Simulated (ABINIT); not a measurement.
A run of ABINIT 10.8.3 (patched build) is set up as follows.

Contents of run.abi:

```
# Datasets: one volume each
ndtset 7
getwfk -1
scalecart1 3*0.9795861087
scalecart2 3*0.9864848297
scalecart3 3*0.9932883884
scalecart4 3*1.0000000000
scalecart5 3*1.0066227096
scalecart6 3*1.0131594038
scalecart7 3*1.0196128224

# Pseudopotentials
pp_dirpath "./"
pseudos "73_Ta_13_2.2_2.6_pbe_n_v1.0.psp8, 07_N_5_1.2_1.4_pbe_n_v1.0.psp8"

# Structure
acell 5.9097083415 5.9097083415 5.9097083415
rprim
     0.0000000000     0.7071067812     0.7071067812
     0.7071067812     0.0000000000     0.7071067812
     0.7071067812     0.7071067812     0.0000000000
ntypat 2
znucl 73 7
natom 2
typat 1 2
xred
     0.5000000000     0.5000000000     0.5000000000
     0.0000000000     0.0000000000     0.0000000000

# Plane-wave basis
ecut 35.0

# k points
kptopt 1
ngkpt 10 10 10
nshiftk 1
shiftk 0.0 0.0 0.0

# Exchange and correlation
ixc 11

# Bands and occupations
nband 13
occopt 3
tsmear 0.00183747

# SCF cycle
nstep 100
tolvrs 1.0e-10

# Output
iomode 3
prtwf 1
prtden 0
prteig 0
prtebands 0
enunit 1
```

Potentials or basis: SPMS NC PBE v1.0.

Launch:

```console
$ abinit run.abi > log 2>&1
```

**Question.** What does it give for the equilibrium volume?

**Answer.** 10.76 Å³/atom.

**Question.** What does it give for the bulk modulus?

**Answer.** 328 GPa.

Energy against volume, from the lowest point:
```
volume (Å³/atom)  energy (meV/atom)
          10.164              37.55
          10.381              14.56
          10.597               2.43
          10.813               0.00
          11.030               6.23
          11.246              20.28
          11.462              41.30
```

Caveat: pressures at fixed basis lie under the slope of the energies. The run has no spin-orbit coupling, so splittings on Ta are missing.

Timing: the PBE equation of state behind this (2 atoms in its input) took 78 s on one thread of AMD EPYC 9R45 (Zen 5). The host was shared, so the time is rough.
